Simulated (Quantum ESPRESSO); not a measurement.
# Tl2S (P-3m1) in Quantum ESPRESSO: equation of state

How stiff is Tl2S in PBE, and what volume does it want? The cell is scaled to several volumes.

The COD entry that gives the cell may itself be a prediction, so a difference from it is no test against experiment.

Program: Quantum ESPRESSO 7.5. These are calculated values, not measurements. Logs are shortened: lines on timing, memory, paths and dates and some standing lists are left out, and cuts for length are marked.

### Step 1. Starting point

It takes space group P-3m1 (No. 164, trigonal). The conventional cell has a = 4.050 Å, b = 4.050 Å, c = 6.063 Å, α = 90.00°, β = 90.00°, γ = 120.00°. Tl (site symmetry 3m) is surrounded by 3 S at 2.87 Å. Around S (site symmetry -3m) lie 6 Tl at 2.87 Å.

The cell comes from a database or a generator and needn't be the stable form of this composition.

### Step 2. Single point, PBE, 26.99 Å³/atom

pw.in

```
&CONTROL
  calculation = 'scf'
  prefix = 'pwscf'
  outdir = './tmp'
  pseudo_dir = './pseudo'
  tprnfor = .true.
  tstress = .true.
  disk_io = 'nowf'
/
&SYSTEM
  ibrav = 0
  nat = 3
  ntyp = 2
  ecutwfc = 55
  ecutrho = 440
  nbnd = 24
  occupations = 'smearing'
  smearing = 'fd'
  degauss = 0.00367493
/
&ELECTRONS
  conv_thr = 6d-10
  electron_maxstep = 120
  mixing_beta = 0.5
/
ATOMIC_SPECIES
Tl   204.3800 Tl_pbe_v1.2.uspp.F.UPF
S     32.0600 s_pbe_v1.4.uspp.F.UPF
CELL_PARAMETERS angstrom
   3.9673237403    0.0000000000    0.0000000000
  -1.9836618701    3.4358031441    0.0000000000
   0.0000000000    0.0000000000    5.9395571058
ATOMIC_POSITIONS crystal
Tl     0.6666666667    0.3333333333    0.2742000000
Tl     0.3333333333    0.6666666667    0.7258000000
S      0.0000000000    0.0000000000    0.0000000000
K_POINTS automatic
8 8 5 0 0 0
```

Potentials or basis: SSSP 1.3 efficiency PBE.

Launch:

```bash
$ OMP_NUM_THREADS=1 pw.x -in pw.in > pw.out
```

pw.out:

```text
This program is part of the open-source Quantum ESPRESSO suite
     for quantum simulation of materials; please cite
[... 9 lines left out ...]
     --------------------
     sticks:   dense  smooth     PW     G-vecs:    dense   smooth      PW
     Sum        1711     847    253                85125    30095    4661

     Using Slab Decomposition

     bravais-lattice index     =            0
     lattice parameter (alat)  =       7.4972  a.u.
     unit-cell volume          =     546.3571 (a.u.)^3
     number of atoms/cell      =            3
     number of atomic types    =            2
     number of electrons       =        32.00
     number of Kohn-Sham states=           24
     kinetic-energy cutoff     =      55.0000  Ry
     charge density cutoff     =     440.0000  Ry
     scf convergence threshold =      6.0E-10
     mixing beta               =       0.5000
     number of iterations used =            8  plain     mixing
     Exchange-correlation=  SLA  PW   PBX  PBC
                           (   1   4   3   4   0   0   0)

     celldm(1)=   7.497155  celldm(2)=   0.000000  celldm(3)=   0.000000
     celldm(4)=   0.000000  celldm(5)=   0.000000  celldm(6)=   0.000000

     crystal axes: (cart. coord. in units of alat)
               a(1) = (   1.000000   0.000000   0.000000 )
               a(2) = (  -0.500000   0.866025   0.000000 )
               a(3) = (   0.000000   0.000000   1.497119 )

     reciprocal axes: (cart. coord. in units 2 pi/alat)
               b(1) = (  1.000000  0.577350 -0.000000 )
               b(2) = (  0.000000  1.154701  0.000000 )
               b(3) = (  0.000000 -0.000000  0.667949 )

     PseudoPot. # 1 for Tl read from file:
     Tl_pbe_v1.2.uspp.F.UPF
     Pseudo is Ultrasoft + core correction, Zval = 13.0
     Generated by new atomic code, or converted to UPF format
     Using radial grid of  899 points,  6 beta functions with:
                l(1) =   0
                l(2) =   0
                l(3) =   1
                l(4) =   1
                l(5) =   2
                l(6) =   2
     Q(r) pseudized with  6 coefficients,  rinner =    1.100   1.100   1.100
                                                       1.100   1.100

     PseudoPot. # 2 for S  read from file:
     s_pbe_v1.4.uspp.F.UPF
     Pseudo is Ultrasoft + core correction, Zval =  6.0
     Generated by new atomic code, or converted to UPF format
     Using radial grid of  907 points,  6 beta functions with:
                l(1) =   0
                l(2) =   0
                l(3) =   1
                l(4) =   1
                l(5) =   2
                l(6) =   2
     Q(r) pseudized with  8 coefficients,  rinner =    1.300   1.300   1.300
                                                       1.300   1.300

     atomic species   valence    mass     pseudopotential
     Tl               13.00   204.38000     Tl( 1.00)
     S                 6.00    32.06000     S ( 1.00)

     12 Sym. Ops., with inversion, found

   Cartesian axes

     site n.     atom                  positions (alat units)
         1        Tl     tau(   1) = (   0.5000000   0.2886751   0.4105101  )
         2        Tl     tau(   2) = (  -0.0000000   0.5773503   1.0866092  )
         3        S      tau(   3) = (   0.0000000   0.0000000   0.0000000  )

     number of k points=    40  Fermi-Dirac smearing, width (Ry)=  0.0037
                       cart. coord. in units 2pi/alat
        k(    1) = (   0.0000000   0.0000000   0.0000000), wk =   0.0062500
        k(    2) = (   0.0000000   0.0000000   0.1335899), wk =   0.0125000
        k(    3) = (   0.0000000   0.0000000   0.2671798), wk =   0.0125000
        k(    4) = (   0.0000000   0.1443376   0.0000000), wk =   0.0375000
        k(    5) = (   0.0000000   0.1443376   0.1335899), wk =   0.0375000
        k(    6) = (   0.0000000   0.1443376   0.2671798), wk =   0.0375000
[... 32 lines left out ...]
        k(   39) = (  -0.1250000   0.5051815  -0.1335899), wk =   0.0750000
        k(   40) = (  -0.1250000   0.5051815  -0.2671798), wk =   0.0750000

     Dense  grid:    85125 G-vectors     FFT dimensions: (  54,  54,  75)

     Smooth grid:    30095 G-vectors     FFT dimensions: (  36,  36,  54)

     Check: negative core charge=   -0.000002

     Initial potential from superposition of free atoms

     starting charge      31.9902, renormalised to      32.0000

     negative rho (up, down):  9.877E-02 0.000E+00
     Starting wfcs are   22 randomized atomic wfcs +    2 random wfcs

     Self-consistent Calculation

     iteration #  1     ecut=    55.00 Ry     beta= 0.50
     Davidson diagonalization with overlap
     ethr =  1.00E-02,  avg # of iterations =  7.4

     Threshold (ethr) on eigenvalues was too large:
     Diagonalizing with lowered threshold

     Davidson diagonalization with overlap
     ethr =  4.88E-04,  avg # of iterations =  3.3

     negative rho (up, down):  9.892E-02 0.000E+00

     total energy              =    -314.03353693 Ry
     estimated scf accuracy    <       0.15398661 Ry

     iteration #  2     ecut=    55.00 Ry     beta= 0.50
     Davidson diagonalization with overlap
     ethr =  4.81E-04,  avg # of iterations =  2.2

     negative rho (up, down):  9.935E-02 0.000E+00

     total energy              =    -314.07114884 Ry
     estimated scf accuracy    <       0.07295723 Ry

     iteration #  3     ecut=    55.00 Ry     beta= 0.50
     Davidson diagonalization with overlap
     ethr =  2.28E-04,  avg # of iterations =  1.8
[... 60 lines left out ...]
     iteration # 10     ecut=    55.00 Ry     beta= 0.50
     Davidson diagonalization with overlap
     ethr =  1.26E-10,  avg # of iterations =  3.3

     negative rho (up, down):  9.990E-02 0.000E+00

     total energy              =    -314.08717740 Ry
     estimated scf accuracy    <       0.00000001 Ry

     iteration # 11     ecut=    55.00 Ry     beta= 0.50
     Davidson diagonalization with overlap
     ethr =  4.12E-11,  avg # of iterations =  2.1

     negative rho (up, down):  9.990E-02 0.000E+00

     End of self-consistent calculation

          k = 0.0000 0.0000 0.0000 (  3765 PWs)   bands (ev):

    -4.6270  -2.4102  -2.3855  -2.3855  -2.3670  -2.3670  -2.2569  -2.2450
    -2.2450  -2.1384  -2.1384   2.4105   2.4752   7.1915   7.1915   9.9138
     9.9151  13.0561  13.0561  16.6036  16.6036  16.9696  17.5019  17.7538

          k = 0.0000 0.0000 0.1336 (  3759 PWs)   bands (ev):

    -4.6036  -2.4328  -2.4328  -2.3950  -2.3347  -2.3347  -2.2617  -2.2348
    -2.2348  -2.1318  -2.1318   1.3934   3.7653   7.1763   7.1763   8.6875
    11.0910  13.2414  13.2414  15.8334  16.1423  16.1423  17.0247  17.8864

          k = 0.0000 0.0000 0.2672 (  3770 PWs)   bands (ev):

    -4.5647  -2.4636  -2.4636  -2.3630  -2.3446  -2.3446  -2.2750  -2.1858
    -2.1858  -2.1374  -2.1374   0.8010   5.0522   7.1520   7.1520   7.5059
    12.3101  13.6643  13.6643  14.0368  15.3700  15.3700  17.2914  17.6345
[... 211 lines left out ...]
          k =-0.1250 0.5052-0.1336 (  3766 PWs)   bands (ev):

    -4.2931  -2.4456  -2.4254  -2.3580  -2.3067  -2.2409  -2.1849  -2.1508
    -2.1264  -2.0958  -1.5657   2.0977   3.5158   5.5516   6.3028   7.9190
     9.3110  10.7384  12.5913  13.8387  15.0745  15.3826  16.9765  18.8407

          k =-0.1250 0.5052-0.2672 (  3767 PWs)   bands (ev):

    -4.2936  -2.4693  -2.3960  -2.3695  -2.3332  -2.2529  -2.1978  -2.1483
    -2.1281  -2.0880  -1.4800   2.3719   3.1427   5.2829   6.0740   8.0242
    10.3154  10.9676  12.0440  14.2344  15.0761  15.9388  16.6030  17.5348

     the Fermi energy is     9.1658 ev

!    total energy              =    -314.08717741 Ry
     estimated scf accuracy    <          2.2E-10 Ry
     smearing contrib. (-TS)   =      -0.00031364 Ry
     internal energy E=F+TS    =    -314.08686376 Ry

     The total energy is F=E-TS. E is the sum of the following terms:
     one-electron contribution =     -49.64998052 Ry
     hartree contribution      =      49.52574983 Ry
     xc contribution           =    -132.73584072 Ry
     ewald contribution        =    -181.22679236 Ry

     convergence has been achieved in  11 iterations

     negative rho (up, down):  9.990E-02 0.000E+00

     Forces acting on atoms (cartesian axes, Ry/au):

     atom    1 type  1   force =     0.00000000   -0.00000000    0.01899354
     atom    2 type  1   force =    -0.00000000    0.00000000   -0.01899354
     atom    3 type  2   force =     0.00000000   -0.00000000    0.00000000

     Total force =     0.026861     Total SCF correction =     0.000036

     Computing stress (Cartesian axis) and pressure

     negative rho (up, down):  9.990E-02 0.000E+00
          total   stress  (Ry/bohr**3)                   (kbar)     P=       62.68
   0.00043367  -0.00000000   0.00000000           63.80       -0.00        0.00
  -0.00000000   0.00043367   0.00000000           -0.00       63.80        0.00
   0.00000000   0.00000000   0.00041089            0.00        0.00       60.44

=------------------------------------------------------------------------------=
   JOB DONE.
=------------------------------------------------------------------------------=
```

Wall time 97 s (1 thread of Arm Neoverse V1, shared host); peak memory 0.38 GiB.

Results:

```yaml
Free_energy: -4273.3737 eV
Pressure: 6.3 GPa
Largest_force: 0.488 eV/Å
Band_gap_on_the_k_mesh: none (metal or under the smearing width)
```

### Step 3. Single point, PBE, 27.56 Å³/atom

Edit pw.in of step 2 so:

```diff
@@ -29,5 +29,5 @@
 CELL_PARAMETERS angstrom
-   3.9673237403    0.0000000000    0.0000000000
-  -1.9836618701    3.4358031441    0.0000000000
-   0.0000000000    0.0000000000    5.9395571058
+   3.9952635604    0.0000000000    0.0000000000
+  -1.9976317802    3.4599997381    0.0000000000
+   0.0000000000    0.0000000000    5.9813863509
 ATOMIC_POSITIONS crystal
```

Potentials or basis: SSSP 1.3 efficiency PBE.

Launch:

```bash
$ OMP_NUM_THREADS=1 pw.x -in pw.in > pw.out
```

Wall time 99 s (1 thread of Arm Neoverse V1, shared host); peak memory 0.39 GiB.

It converged, with:

- Free energy: -4273.4383 eV
- Pressure: 5.2 GPa
- Largest force: 0.375 eV/Å
- Band gap on the k mesh: none (metal or under the smearing width)

### Step 4. Single point, PBE, 28.14 Å³/atom

Edit pw.in of step 3 so:

```diff
@@ -29,5 +29,5 @@
 CELL_PARAMETERS angstrom
-   3.9952635604    0.0000000000    0.0000000000
-  -1.9976317802    3.4599997381    0.0000000000
-   0.0000000000    0.0000000000    5.9813863509
+   4.0228179729    0.0000000000    0.0000000000
+  -2.0114089865    3.4838625593    0.0000000000
+   0.0000000000    0.0000000000    6.0226385948
 ATOMIC_POSITIONS crystal
```

Launch:

```bash
$ OMP_NUM_THREADS=1 pw.x -in pw.in > pw.out
```

It took 1.9 min on 1 thread of Arm Neoverse V1, shared host; peak memory 0.4 GiB.

Results (log left out):

| Item | Value |
| --- | --- |
| Free energy | -4273.4916 eV |
| Pressure | 4.2 GPa |
| Largest force | 0.265 eV/Å |
| Band gap on the k mesh | none (metal or under the smearing width) |

### Step 5. Single point, PBE, 28.71 Å³/atom

Edit pw.in of step 4 so:

```diff
@@ -29,5 +29,5 @@
 CELL_PARAMETERS angstrom
-   4.0228179729    0.0000000000    0.0000000000
-  -2.0114089865    3.4838625593    0.0000000000
-   0.0000000000    0.0000000000    6.0226385948
+   4.0500000000    0.0000000000    0.0000000000
+  -2.0250000000    3.5074028853    0.0000000000
+   0.0000000000    0.0000000000    6.0633333333
 ATOMIC_POSITIONS crystal
```

Launch:

```bash
$ OMP_NUM_THREADS=1 pw.x -in pw.in > pw.out
```

Run time: 2 min. Hardware: 1 thread of Arm Neoverse V1, shared host; peak memory 0.41 GiB.

Results (log left out):

| Property | Result |
| --- | --- |
| Free energy | -4273.5351 eV |
| Pressure | 3.3 GPa |
| Largest force | 0.160 eV/Å |
| Band gap on the k mesh | none (metal or under the smearing width) |

### Step 6. Single point, PBE, 29.28 Å³/atom

Edit pw.in of step 5 so:

```diff
@@ -29,5 +29,5 @@
 CELL_PARAMETERS angstrom
-   4.0500000000    0.0000000000    0.0000000000
-  -2.0250000000    3.5074028853    0.0000000000
-   0.0000000000    0.0000000000    6.0633333333
+   4.0768219737    0.0000000000    0.0000000000
+  -2.0384109869    3.5306313959    0.0000000000
+   0.0000000000    0.0000000000    6.1034890289
 ATOMIC_POSITIONS crystal
```

Potentials or basis: SSSP 1.3 efficiency PBE.

Launch:

```bash
$ OMP_NUM_THREADS=1 pw.x -in pw.in > pw.out
```

Run time: 2 min. Hardware: 1 thread of Arm Neoverse V1, shared host; peak memory 0.41 GiB.

Results (log left out):

```yaml
Free_energy: -4273.5696 eV
Pressure: 2.6 GPa
Largest_force: 0.064 eV/Å
Band_gap_on_the_k_mesh: none (metal or under the smearing width)
```

### Step 7. Single point, PBE, 29.86 Å³/atom

Edit pw.in of step 6 so:

```diff
@@ -29,5 +29,5 @@
 CELL_PARAMETERS angstrom
-   4.0768219737    0.0000000000    0.0000000000
-  -2.0384109869    3.5306313959    0.0000000000
-   0.0000000000    0.0000000000    6.1034890289
+   4.1032955855    0.0000000000    0.0000000000
+  -2.0516477927    3.5535582162    0.0000000000
+   0.0000000000    0.0000000000    6.1431231851
 ATOMIC_POSITIONS crystal
```

Launch:

```bash
$ OMP_NUM_THREADS=1 pw.x -in pw.in > pw.out
```

It took 1.9 min on 1 thread of Arm Neoverse V1, shared host; peak memory 0.42 GiB.

It converged, with:

| Item | Value |
| --- | --- |
| Free energy | -4273.5959 eV |
| Pressure | 1.8 GPa |
| Largest force | 0.024 eV/Å |
| Band gap on the k mesh | none (metal or under the smearing width) |

### Step 8. Single point, PBE, 30.43 Å³/atom

Edit pw.in of step 7 so:

```diff
@@ -29,5 +29,5 @@
 CELL_PARAMETERS angstrom
-   4.1032955855    0.0000000000    0.0000000000
-  -2.0516477927    3.5535582162    0.0000000000
-   0.0000000000    0.0000000000    6.1431231851
+   4.1294319308    0.0000000000    0.0000000000
+  -2.0647159654    3.5761929553    0.0000000000
+   0.0000000000    0.0000000000    6.1822524133
 ATOMIC_POSITIONS crystal
```

Launch:

```bash
$ OMP_NUM_THREADS=1 pw.x -in pw.in > pw.out
```

Wall time 1.9 min (1 thread of Arm Neoverse V1, shared host); peak memory 0.43 GiB.

It converged, with:

- Free energy: -4273.6145 eV
- Pressure: 1.1 GPa
- Largest force: 0.103 eV/Å
- Band gap on the k mesh: none (metal or under the smearing width)

### Step 9. Equation of state, PBE

Potentials or basis: SSSP 1.3 efficiency PBE.

No new run: the results of the series are fitted here.

Results:

| Property | Result |
| --- | --- |
| Equilibrium volume | 31.90 Å³/atom (rough: see the caveat) |
| Bulk modulus at fixed shape and positions | 27 GPa (rough) |

Energy against volume, from the lowest point:
| volume (Å³/atom) | energy (meV/atom) |
| --- | --- |
| 26.987 | 80.26 |
| 27.561 | 58.73 |
| 28.136 | 40.97 |
| 28.710 | 26.48 |
| 29.284 | 14.99 |
| 29.858 | 6.22 |
| 30.432 | 0.00 |

Caveat: the minimum lies near or beyond the end of the volumes run; the cell was scaled at fixed shape and fractional positions, which overstates the stiffness of a crystal with free parameters, most of all of layers and chains. The run has no spin-orbit coupling, so splittings on Tl are missing.
